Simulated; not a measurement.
# LiC: energy over two strains, part 2 of 4

Aim: map the energy of LiC (Immm, No. 71; 4 atoms in the cell) over two coordinates, and find its wells, ridges and stiffness.

DFT PBE, scalar-relativistic, plane waves, PAW. Earlier steps stand in the parts before.

## Step 4: The relaxation

Input file input.yaml:

```yaml
crystal:
  lattice:
    - [-1.8156312396, 2.4169232134, 2.6870258937]
    - [1.8156312396, -2.4169232134, 2.6870258937]
    - [1.8156312396, 2.4169232134, -2.6870258937]
  atoms:
    - { symbol: Li, position: [0.7377801406, 0.2377801406, 0.5] }
    - { symbol: Li, position: [0.2622198594, 0.7622198594, 0.5] }
    - { symbol: C, position: [0.1300848721, 0.0, 0.1300848721] }
    - { symbol: C, position: [0.8699151279, 0.0, 0.8699151279] }
basis:
  ecutwfc: 520.0
kpoints:
  mp_grid: { grid: [8, 8, 8] }
hamiltonian:
  xc: pbe
scf:
  occupations: { method: gaussian, width: 0.02 }
output:
  forces: true
  stress: true
  eigenvalues: true
  write_density: true
  write_potential: true
  elf: true
  volumetric_format: npy
relax:
  adjacent_minimum: "off"
  f_tol: 0.005
  max_steps: 80
  cell: { stress_tol: 0.05 }
```

Run with:

```console
> dft run input.yaml --threads 1 --pin off --max-ram 2048MiB --backend cpu --events-out ev --progress --plain --runs-dir out
```

Output:

```text
Warning: RAYON_NUM_THREADS=1 ignored (pool sized by the plan → 1); use --threads N
Engine: dft, aarch64-unknown-linux-gnu
Pseudopotentials: kind: paw
Pseudopotential: Li, paw, valence charge 3, recommended cutoff 420 eV (normal), Li.paw
Pseudopotential: C, paw, valence charge 4, recommended cutoff 420 eV (normal), C.paw
Functional definition: PBE
  parameter kappa = 0.804
  parameter beta = 0.06672455060314922
  exchange = pbe_x(kappa = kappa, mu = beta*pi^2/3)
  correlation = pbe_c(beta = beta)
Crystal: 4 atoms, lattice volume = 47.165 Å³
Basis set: ecut = 520 eV, 1279 PW (Γ), exchange–correlation on 64×64×64 points (8 copies of the dense FFT grid, shifted against one another)
Bands: 11, of which v1, the nominal top of the filled ones, is band 7 counted from 1 (6 counted from 0)
Symmetry: 8 space group operations
Space group: Immm (ITA 71), of the structure as read, at distance tolerance 3.6e-5 Å
k-points: 95 of 512
Non-local potential: Li, projectors of the file, l = 0: 3, l = 1: 2, l = 2: 1
Non-local potential: C, projectors of the file, l = 0: 2, l = 1: 2, l = 2: 1
PAW form: soft (Blöchl's): semilocal exchange-correlation on the pseudo side does not see the compensation charge
PAW one-centre angular grid: Li, 110 points (default); XC on 64 Gauss nodes
PAW one-centre angular grid: C, 110 points (default); XC on 64 Gauss nodes
Initial density: superposition of atomic densities (neutral atoms: chi_scale 0, normalization atom), corrected by the library's trained network
Initial wavefunctions: pseudopotential atomic-orbital guess
Functional: x = pbe(κ = 0.804, μ = 0.2195149727645171), c = pbe(β = 0.06672455060314922)
SCF iter   1: F=—  HF=-911.260715 eV  |F-HF|=—  |Δ(HF+E_count)|=         —  Δρ=1.32e-3  dr2=3.05e-4  ethr=1.77e-3  ⟨swp⟩=5.8  Hψ=5866  notcnv=0
preconditioner: auto → none  [insulator: Δε(μ)=3.320 eV  Ē_g=11.031 eV  σ=0.020 eV  W_gap=1.00  n_scr=12 (ndim 8)  ℏωp=17.1 eV  f_vac=0.012  D(μ)=0.00/eV (n_scr^D=0)  ε∞_Penn≈3.4]
SCF iter   2: F=—  HF=-911.263585 eV  |F-HF|=—  |Δ(HF+E_count)|=   2.87e-3  Δρ=6.93e-4  dr2=7.51e-5  ethr=2.18e-6  ⟨swp⟩=2.5  Hψ=2726  notcnv=0
SCF iter   3: F=—  HF=-911.264485 eV  |F-HF|=—  |Δ(HF+E_count)|=   8.99e-4  Δρ=2.16e-4  dr2=2.96e-5  ethr=5.36e-7  ⟨swp⟩=2.0  Hψ=1880  notcnv=0
SCF iter   4: F=—  HF=-911.264494 eV  |F-HF|=—  |Δ(HF+E_count)|=   9.19e-6  Δρ=5.00e-5  dr2=6.25e-7  ethr=2.11e-7  ⟨swp⟩=2.0  Hψ=1424  notcnv=0
iter 5 did not close the SCF: its close was put off for the readings that it lacked (scf_convergence_deferred on its scf_iter line)
SCF iter   5: F=-911.264494 eV  HF=-911.264494 eV  |F-HF|=9.33e-8  |Δ(HF+E_count)|=   1.86e-8  Δρ=1.28e-5  dr2=3.72e-8  ethr=4.46e-9  ⟨swp⟩=2.0  Hψ=1515  notcnv=0
SCF iter   6: F=-911.264494 eV  HF=-911.264494 eV  |F-HF|=1.42e-9  |Δ(HF+E_count)|=   1.04e-7  Δρ=1.69e-6  dr2=6.47e-10  ethr=2.65e-10  ⟨swp⟩=5.6  Hψ=5396  notcnv=0
SCF 1 converged in 6 iterations: F = -911.264494 eV  dr2 = 6.47e-10
relax step   1: F+E_penalty+E_count = -911.26449380 eV  Δ(F+E_penalty+E_count) = +0.000e0 eV  max|allowed force component| = 1.397e-2 eV/Å  Δτ_max = 0.0000 Å  P = -0.079 GPa  Ω = 47.165 Å³  (6 SCF iters, dr2 threshold 1.00e-7 eV, accepted)
Crystal: 4 atoms, lattice volume = 47.107 Å³
Basis set: ecut = 520 eV, 1271 PW (Γ), exchange–correlation on 64×64×64 points (8 copies of the dense FFT grid, shifted against one another)
Initial density: handed on by an earlier stage of this run
Initial wavefunctions: those handed on with the density
iter 1 solved again at ethr=3.46e-8 eV; its pass at ethr=3.10e-3 eV (dr2=4.85e-6 eV) is discarded
SCF iter   1: F=—  HF=-911.264565 eV  |F-HF|=—  |Δ(HF+E_count)|=         —  Δρ=1.22e-4  dr2=4.76e-6  ethr=3.46e-8  ⟨swp⟩=2.6  Hψ=6945  notcnv=0
preconditioner: auto → none  [insulator: Δε(μ)=3.315 eV  Ē_g=11.032 eV  σ=0.020 eV  W_gap=1.00  n_scr=12 (ndim 8)  ℏωp=17.1 eV  f_vac=0.012  D(μ)=0.00/eV (n_scr^D=0)  ε∞_Penn≈3.4]
SCF iter   2: F=—  HF=-911.264530 eV  |F-HF|=—  |Δ(HF+E_count)|=   3.56e-5  Δρ=5.66e-5  dr2=6.01e-7  ethr=3.40e-8  ⟨swp⟩=2.0  Hψ=1418  notcnv=0
SCF iter   3: F=—  HF=-911.264530 eV  |F-HF|=—  |Δ(HF+E_count)|=   1.71e-7  Δρ=2.09e-5  dr2=9.26e-8  ethr=4.29e-9  ⟨swp⟩=2.4  Hψ=1450  notcnv=0
SCF iter   4: F=-911.264530 eV  HF=-911.264530 eV  |F-HF|=9.68e-10  |Δ(HF+E_count)|=   3.82e-8  Δρ=2.03e-6  dr2=8.26e-10  ethr=1.30e-10  ⟨swp⟩=7.3  Hψ=4952  notcnv=0
SCF 2 converged in 4 iterations: F = -911.264530 eV  dr2 = 8.26e-10
relax step   2: F+E_penalty+E_count = -911.26452979 eV  Δ(F+E_penalty+E_count) = -3.599e-5 eV  max|allowed force component| = 8.403e-4 eV/Å  Δτ_max = 0.0015 Å  P = -0.037 GPa  Ω = 47.107 Å³  energy of the carried Pulay correction = +2.259e-6 eV  (4 SCF iters, dr2 threshold 1.83e-8 eV, accepted)
Initial wavefunctions: pseudopotential atomic-orbital guess (no wavefunctions were taken with the density)
iter 1 solved again at ethr=1.37e-7 eV; its pass at ethr=3.10e-3 eV (dr2=1.92e-5 eV) is discarded
SCF iter   1: F=—  HF=-911.264563 eV  |F-HF|=—  |Δ(HF+E_count)|=         —  Δρ=2.46e-6  dr2=1.39e-9  ethr=1.37e-7  ⟨swp⟩=3.8  Hψ=8875  notcnv=0
eigensolver tolerance schedule: the retry pair's looser diagonalisation over-reported the residual by 13752.84 of it (diagonalisation noise at 1.55 of the residual, at the tolerance the schedule requests for it); recorded, not acted on — ethr = c·dr2/N_el stays at c = 1.0e-1
preconditioner: auto → none  [insulator: Δε(μ)=3.314 eV  Ē_g=11.032 eV  σ=0.020 eV  W_gap=1.00  n_scr=12 (ndim 8)  ℏωp=17.1 eV  f_vac=0.012  D(μ)=0.00/eV (n_scr^D=0)  ε∞_Penn≈3.4]
SCF iter   2: F=—  HF=-911.264528 eV  |F-HF|=—  |Δ(HF+E_count)|=   3.54e-5  Δρ=1.74e-6  dr2=8.98e-10  ethr=9.96e-12  ⟨swp⟩=3.5  Hψ=2101  notcnv=0
SCF iter   3: F=—  HF=-911.264528 eV  |F-HF|=—  |Δ(HF+E_count)|=  3.25e-10  Δρ=1.01e-6  dr2=2.04e-10  ethr=6.41e-12  ⟨swp⟩=2.5  Hψ=1433  notcnv=0
SCF iter   4: F=-911.264528 eV  HF=-911.264528 eV  |F-HF|=8.53e-12  |Δ(HF+E_count)|=  4.25e-10  Δρ=1.57e-7  dr2=6.87e-12  ethr=1.00e-12  ⟨swp⟩=4.0  Hψ=4645  notcnv=0
SCF 3 converged in 4 iterations: F = -911.264528 eV  dr2 = 6.87e-12
relax step   3: F+E_penalty+E_count = -911.26452768 eV  Δ(F+E_penalty+E_count) = +2.103e-6 eV  max|allowed force component| = 8.306e-4 eV/Å  Δτ_max = 0.0000 Å  P = -0.037 GPa  Ω = 47.107 Å³  stress off target by 4.81e-2 GPa  SCF on the basis re-selected at this cell (its energy is not comparable with the rows above)  (4 SCF iters)
basis re-selected at this cell: Δ(F+E_penalty+E_count) = +2.103e-6 eV, ΔP = +0.000 GPa vs the last step (what re-selecting the basis moved, of the pressure what is left beyond the Pulay correction that the steps carried, after the strain that the cell walked since its last selection, with what the two solves' SCF thresholds leave and, on support functions, any second-order correction that the steps lacked; it is no measure of the basis error at this ecutwfc). This SCF's stress stands 4.81e-2 GPa from its target on what of the cell is left free (relax.cell.stress_tol is 5.00e-2 GPa) and its largest allowed force component is 8.31e-4 eV/Å (relax.f_tol is 5.00e-3 eV/Å): within both
SCF converged after 4 iterations
Free energy (F): -911.264528 eV
Harris-Foulkes:  -911.264528 eV  (|F-HF|=8.53e-12)
Internal energy: -911.264528 eV  (E = F + TS)
E sigma→0 (E₀):  -911.264528 eV
Fermi energy:    2.722762 eV
--- Per-component energies (eV) ---
  E_band       = -195.250512
  E_kinetic    = 217.683241
  E_local      = -532.098372  (includes V_loc(G=0)·N_el)
  E_nonlocal   = -9.883984
  E_hartree    = 156.048235
  E_xc         = -116.538259
  E_vxc        = -145.076415  (∫ρ·V_xc dr)
  E_paw        = -239.935794  (= ΣΔE_a)
  E_vpaw       = -37.971238  (= ΣTr[D̂ρ^β])
  E_aug_tail   = -0.000204  (compensation charges beyond the density's cutoff)
  E_ewald      = -386.539391
  E_smearing   = -0.000000  (= −TS)
  E_closure    = 0.000000  (closes the sum)
  Σ components = -911.264528   (vs F -911.264528, Δ=0.00e0)
--- Forces (eV/Å), atoms counted from 1 ---
  atom   1  Li     0.00000000     0.00000000    -0.00083061
  atom   2  Li     0.00000000     0.00000000     0.00083061
  atom   3  C      0.00000000     0.00037959     0.00000000
  atom   4  C      0.00000000    -0.00037959     0.00000000
  max |Σ_I F_I| component: 0.00e0 eV/Å
--- Stress (GPa, compression-positive) ---
       -0.048101       0.000000       0.000000
        0.000000      -0.015293       0.000000
        0.000000       0.000000      -0.047639
  P = ⅓ Tr σ = -0.0370 GPa (-0.370 kbar)
--- Band table (eV; the first three rows and the last of 95) ---
  k-point 0: bands = ["-42.1712", "-42.1269", "-11.0991", "-1.1698", "-0.7722", "0.6997", "0.8036", "4.3799", "7.5180", "8.7660", "10.8917"]
  k-point 1: bands = ["-42.1698", "-42.1279", "-11.0540", "-1.6006", "-0.3458", "0.5005", "0.6167", "4.7110", "7.0096", "9.0385", "10.6577"]
  k-point 2: bands = ["-42.1665", "-42.1301", "-10.9416", "-2.0231", "-0.3198", "0.1020", "0.5906", "5.4677", "5.8525", "9.6743", "10.9267"]
  k-point 94: bands = ["-42.1547", "-42.1414", "-10.7792", "-2.9064", "-1.0273", "-0.0543", "0.2120", "8.2550", "8.7203", "8.7507", "10.4921"]
--- Relaxed structure (2 steps of the walk, 2 accepted, 1 SCFs on fresh bases) ---
  F+E_penalty+E_count = -911.26452768 eV   max|allowed force component| = 8.306e-4 eV/Å   (the final SCF, on the basis selected at the relaxed cell)
  cell:  # Å, volume = 47.1068 Å³
    - [-1.8154144030114425, 2.4151883571192614, 2.685940680652627]
    - [1.8154144030114425, -2.4151883571192614, 2.685940680652627]
    - [1.8154144030114425, 2.4151883571192614, -2.685940680652627]
  atoms:
    - { symbol: Li, position: [0.7380576949076875, 0.23805769490768763, 0.4999999999999999] }
    - { symbol: Li, position: [0.26194230509231226, 0.7619423050923124, 0.5000000000000001] }
    - { symbol: C, position: [0.1301893308962658, 1.0087381136031537e-20, 0.1301893308962658] }
    - { symbol: C, position: [0.8698106691037343, 1.0087381136031051e-20, 0.8698106691037343] }
```

Wall time 15 s (1 thread of Arm Neoverse V1, shared host); peak memory 0.37 GiB.

Relaxation path:

```csv
step,energy from step 1 (eV/cell),largest force component (eV/Å),pressure (GPa),volume (Å³)
1,0.0000,0.0140,-0.08,47.17
2,0.0000,0.0008,-0.04,47.11
3,0.0000,0.0008,-0.04,47.11
```

Step 1 is the start. Step 3 repeats the geometry before it on a plane-wave basis chosen anew for that cell, so its energy need not be comparable with the rows above.

Lengths and angles in the start's conventional setting:

|  | before | after | change |
| --- | --- | --- | --- |
| a (Å) | 3.631 | 3.631 | 0.0 % |
| b (Å) | 4.834 | 4.830 | -0.1 % |
| c (Å) | 5.374 | 5.372 | 0.0 % |
| volume (Å³/atom) | 11.79 | 11.78 | -0.1 % |
| shortest distance (Å) | 1.258 | 1.258 | 0.0 % |
| space group (0.01 Å) | Immm | Immm | same |

Forces and stress were held to the start's 8 operations: a distortion of lower symmetry was not tested.

Axes a, b and c in the maps are those of this run's conventional cell (a, b, c = 3.631, 4.830, 5.372 Å).

Density in a lattice plane of the grid's cell (edges 4.83 and 5.37 Å, at 0.000 of the third edge), which holds Li and C.

Ten even steps from '0' (0.01 e/Å³) to '9' (8.53 e/Å³):
```
2221110000000000011122
1111100000000000001111
0000000000111000000000
0000000001575100000000
0000000002797200000000
0000000000343000000000
0000000000000000000000
0000000000000000000000
0000000000000000000000
0000000000000000000000
0000000000000000000000
0000000000000000000000
0000000000000000000000
0000000000343000000000
0000000002797200000000
0000000001575100000000
0000000000111000000000
1111100000000000001111
2221110000000000011122
3322221000000000122223
```
Columns run along the first of these edges and rows up along the second, over one cell in 22 and 20 even steps from the bottom left corner. Atoms in the plane (fractional): Li at (0.50, 0.24), Li at (0.50, 0.76), C at (0.13, 0.00), C at (0.87, 0.00).

ELF in the same plane.

Ten even steps from '0' (0.01) to '9' (1.00):
```
8732589984101489985237
8766789851000158997667
7767788510353015887767
5556665104898401566655
4444431016999710134444
2111100004797400001111
0000000000121000000000
0000000000000000000000
0000000000000000000000
0000000000000000000000
0000000000000000000000
0000000000000000000000
0000000000121000000000
2111100004797400001111
4444431017999610134444
5556665104898401566655
7767788510353015887767
8766799851000158987667
8732589984101489985237
8720489996202699984027
```
Columns run along the first of these edges and rows up along the second, over one cell in 22 and 20 even steps from the bottom left corner. Atoms in the plane (fractional): Li at (0.50, 0.24), Li at (0.50, 0.76), C at (0.13, 0.00), C at (0.87, 0.00).

Both are smooth fields of the valence electrons: close to the nuclei they are not physical.

Maxima of ELF outside the ion cores: 0.97 beside C, off the lines to its neighbours, 0.9 Å from C; 0.96 on the C–Li line, 0.9 Å from C; 0.89 on the C–C line, 0.6 Å from C.

## Step 5: Reference cell

Input file input.yaml:

```yaml
crystal:
  lattice:
    - [-1.815414403, 2.4151883571, 2.6859406807]
    - [1.815414403, -2.4151883571, 2.6859406807]
    - [1.815414403, 2.4151883571, -2.6859406807]
  atoms:
    - { symbol: Li, position: [0.7380576949, 0.2380576949, 0.5] }
    - { symbol: Li, position: [0.2619423051, 0.7619423051, 0.5] }
    - { symbol: C, position: [0.1301893309, 0.0, 0.1301893309] }
    - { symbol: C, position: [0.8698106691, 0.0, 0.8698106691] }
basis:
  ecutwfc: 520.0
kpoints:
  mp_grid: { grid: [8, 8, 8] }
hamiltonian:
  xc: pbe
scf:
  occupations: { method: gaussian, width: 0.05 }
output:
  forces: true
  stress: true
  eigenvalues: true
  write_density: true
  write_potential: true
  elf: true
  volumetric_format: npy
```

Run with:

```console
> dft run input.yaml --threads 1 --pin off --max-ram 2048MiB --backend cpu --events-out ev --progress --plain --runs-dir out
```

Output (excerpt; [...] marks lines left out):

```text
Warning: RAYON_NUM_THREADS=1 ignored (pool sized by the plan → 1); use --threads N
[...]
[... 4 set-up lines as earlier in the session ...]
[...]
Crystal: 4 atoms, lattice volume = 47.107 Å³
[...]
  atom   3  C      0.00000000     0.00046813     0.00000000
  atom   4  C      0.00000000    -0.00046813     0.00000000
[...]
--- Stress (GPa, compression-positive) ---
       -0.048109       0.000000       0.000000
        0.000000      -0.015020       0.000000
        0.000000       0.000000      -0.047626
  P = ⅓ Tr σ = -0.0369 GPa (-0.369 kbar)
--- Band table (eV; the first three rows and the last of 95) ---
  k-point 0: bands = ["-42.1712", "-42.1269", "-11.0991", "-1.1698", "-0.7722", "0.6997", "0.8036", "4.3799", "7.5180", "8.7661", "10.8917"]
[...]
```

Wall time 5.3 s (1 thread of Arm Neoverse V1, shared host); peak memory 0.35 GiB.

The maps below are laid out on this run's own conventional cell (a, b, c = 3.631, 4.830, 5.372 Å).

Density in a lattice plane of the grid's cell (edges 4.83 and 5.37 Å, at 0.000 of the third edge), which holds Li and C.

Values in e/Å³, 12 rows by 10 columns:
```
1.48 1.34 1.19 0.47 0.15 0.09 0.15 0.47 1.19 1.34
0.41 0.41 0.35 0.19 0.46 3.05 0.46 0.19 0.35 0.42
0.10 0.10 0.09 0.07 1.47 8.53 1.48 0.07 0.09 0.10
0.03 0.03 0.03 0.04 0.16 1.20 0.17 0.04 0.03 0.03
0.01 0.02 0.02 0.04 0.05 0.06 0.05 0.04 0.02 0.02
0.01 0.01 0.02 0.04 0.05 0.06 0.05 0.04 0.02 0.01
0.01 0.02 0.02 0.04 0.05 0.06 0.05 0.04 0.02 0.02
0.03 0.03 0.03 0.04 0.17 1.20 0.16 0.04 0.03 0.03
0.10 0.10 0.09 0.07 1.48 8.53 1.47 0.07 0.09 0.10
0.41 0.42 0.35 0.19 0.46 3.05 0.46 0.19 0.35 0.41
1.48 1.34 1.19 0.47 0.15 0.09 0.15 0.47 1.19 1.34
2.75 2.07 2.00 0.71 0.17 0.07 0.17 0.71 2.00 2.07
```
Columns run along the first of these edges and rows up along the second, over one cell in 10 and 12 even steps from the bottom left corner. Atoms in the plane (fractional): Li at (0.50, 0.24), Li at (0.50, 0.76), C at (0.13, 0.00), C at (0.87, 0.00).

ELF in the same plane.

Values, 12 rows by 10 columns:
```
0.86 0.52 0.81 0.95 0.35 0.03 0.34 0.94 0.81 0.52
0.69 0.67 0.79 0.56 0.15 0.80 0.15 0.56 0.79 0.67
0.42 0.42 0.39 0.06 0.54 0.95 0.54 0.06 0.39 0.42
0.10 0.08 0.05 0.02 0.09 0.54 0.10 0.02 0.05 0.08
0.01 0.02 0.03 0.03 0.03 0.02 0.03 0.03 0.03 0.02
0.01 0.01 0.03 0.04 0.06 0.07 0.06 0.04 0.03 0.01
0.01 0.02 0.03 0.03 0.03 0.02 0.03 0.03 0.03 0.02
0.10 0.08 0.05 0.02 0.10 0.54 0.09 0.02 0.05 0.08
0.42 0.42 0.39 0.06 0.54 0.95 0.54 0.06 0.39 0.42
0.69 0.67 0.79 0.56 0.15 0.80 0.15 0.56 0.79 0.67
0.86 0.52 0.81 0.94 0.34 0.03 0.35 0.95 0.81 0.52
0.89 0.15 0.66 0.96 0.74 0.10 0.74 0.96 0.66 0.15
```
Columns run along the first of these edges and rows up along the second, over one cell in 10 and 12 even steps from the bottom left corner. Atoms in the plane (fractional): Li at (0.50, 0.24), Li at (0.50, 0.76), C at (0.13, 0.00), C at (0.87, 0.00).

Both are smooth fields of the valence electrons: close to the nuclei they are not physical.

Maxima of ELF outside the ion cores: 0.97 beside C, off the lines to its neighbours, 0.9 Å from C; 0.96 on the C–Li line, 0.9 Å from C; 0.89 on the C–C line, 0.6 Å from C.

## Step 6: The grid

The energy is mapped over two homogeneous strains (x along [1 0 0], y along [0 1 0], z along [0 0 1] of the conventional cell).

The axes are (1) engineering shear strain xy: 9 values from −22.0 %; (2) equal normal strain along x and y: 9 values from −11.00 %.

Nothing else is relaxed (fractional coordinates fixed). Energies count from the relaxed crystal. Points are written as (first, second).

Of the runs on the grid, 8 are shown in the steps below; the others differ only in the two coordinates.

[end of part 2 of 4]
